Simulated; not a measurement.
A run on La₂O₃ (P-3m1) from a database structure left the output below. The cell was relaxed beforehand with PBEsol.

The cell:
```
CELL_PARAMETERS angstrom
3.90600 0.00000 0.00000
-1.95300 3.38270 0.00000
0.00000 0.00000 6.04095
ATOMIC_POSITIONS crystal
La 0.66667 0.33333 0.75462
La 0.33333 0.66667 0.24538
O 0.66667 0.33333 0.35401
O 0.33333 0.66667 0.64599
O 0.00000 0.00000 0.00000
```

The output, standing remarks left out:
```
Pseudopotential: La, paw, valence charge 11, recommended cutoff 420 eV (normal)
Pseudopotential: O, paw, valence charge 6, recommended cutoff 420 eV (normal)
Functional definition: PBEsol
Crystal: 5 atoms, lattice volume = 79.818 Å³
Basis set: ecut = 420 eV, 1533 PW (Γ)
Bands: 25, of which v1, the nominal top of the filled ones, is band 20 counted from 1 (19 counted from 0)
Symmetry: 12 space group operations
k-points: 47 of 144 (irreducible under 2 space group operations, time reversal used)
SCF 1 converged in 10 iterations: F = -14014.725777 eV  dr2 = 7.49e-12
SCF 1 converged in 4 iterations: F = -14014.720693 eV  dr2 = 7.23e-8
Free energy (F): -14014.725777 eV
Fermi energy:    9.886916 eV
--- Phonons (Γ-DFPT): 6 representative perturbations + reference, on 47 of 144 k-points ---
  Γ frequencies (cm⁻¹): 0.00 0.00 0.00 103.56 103.56 187.47 187.47 191.60 193.42 361.79 361.79 389.55 395.52 395.52 437.67
  ε∞ (high-frequency dielectric tensor):
        4.911220     0.000000     0.000000
        0.000000     4.911220     0.000000
        0.000000     0.000000     4.840459
  ε⁰ (static dielectric tensor: ions relaxed, cell fixed):
       26.374448     0.000000     0.000000
        0.000000    26.374448     0.000000
        0.000000     0.000000    27.132887
  ε⁰ − ε∞ (ionic part):
       21.463228     0.000000     0.000000
        0.000000    21.463228     0.000000
        0.000000     0.000000    22.292428
  Born effective charges Z* (e; rows j = field, columns β = displacement):
    site 0:
         4.22180    0.00000    0.00000
         0.00000    4.22180    0.00000
         0.00000    0.00000    3.85620
    site 1:
         4.22180    0.00000    0.00000
         0.00000    4.22180    0.00000
         0.00000    0.00000    3.85620
    site 2:
        -2.85942    0.00000    0.00000
         0.00000   -2.85942    0.00000
         0.00000    0.00000   -2.56401
    site 3:
        -2.85942    0.00000    0.00000
         0.00000   -2.85942    0.00000
         0.00000    0.00000   -2.56401
    site 4:
        -2.72476    0.00000    0.00000
         0.00000   -2.72476    0.00000
         0.00000    0.00000   -2.58440
  ε∞ is read to err by 1.4e-2, Z* by 1.5e-2 e
  optical modes at Γ without the LO–TO term, one row a degenerate level:
      ω (cm⁻¹)  modes    IR ((D/Å)²/amu)
        103.56      2             0.0000
        187.47      2            47.6640
        191.60      1             0.0000
        193.42      1            30.6476
        361.79      2            32.7505
        389.55      1             0.0000
        395.52      2             0.0000
        437.67      1             2.8834
  optical modes at Γ + LO–TO along q̂ = [1.0000, 0.0000, 0.0000]:
      ω (cm⁻¹)  modes    IR ((D/Å)²/amu)
        103.56      2             0.0000
        187.47      1            23.8320
        191.60      1             0.0000
        193.42      1            30.6476
        285.36      1             1.8960
        361.79      1            16.3752
        389.55      1             0.0000
        395.52      2             0.0000
        437.67      1             2.8834
        550.79      1            38.3113
  optical modes at Γ + LO–TO along q̂ = [0.0000, 1.0000, 0.0000]: as above
  optical modes at Γ + LO–TO along q̂ = [0.0000, 0.0000, 1.0000]:
      ω (cm⁻¹)  modes    IR ((D/Å)²/amu)
        103.56      2             0.0000
        187.47      2            47.6640
        191.60      1             0.0000
        361.79      2            32.7505
        389.55      1             0.0000
        393.88      1             7.4820
        395.52      2             0.0000
        508.85      1            26.0489
```

Q: Which of these blocks stood in the input: relax, gw, phonons, dielectric, magnetization (spin_orbit)?

A: phonons. Frequencies at Γ with ε∞ and Born charges come from phonons by dfpt with dielectric on.

Q: Which k mesh was typed?

A: 6×6×4, Γ-centred. Other answers can fit too; this one was computed.

Q: How were the bands filled?

A: Fixed occupations.

Run as `dft run input.yaml --threads 4 --pin off --max-ram 6451MiB --backend cpu --events-out ev --progress --plain --runs-dir out`. Wall time 74 s on 4 threads of Arm Neoverse V1 (shared host); peak host memory 0.85 GiB.

Calculated for a static, non-magnetic cell.
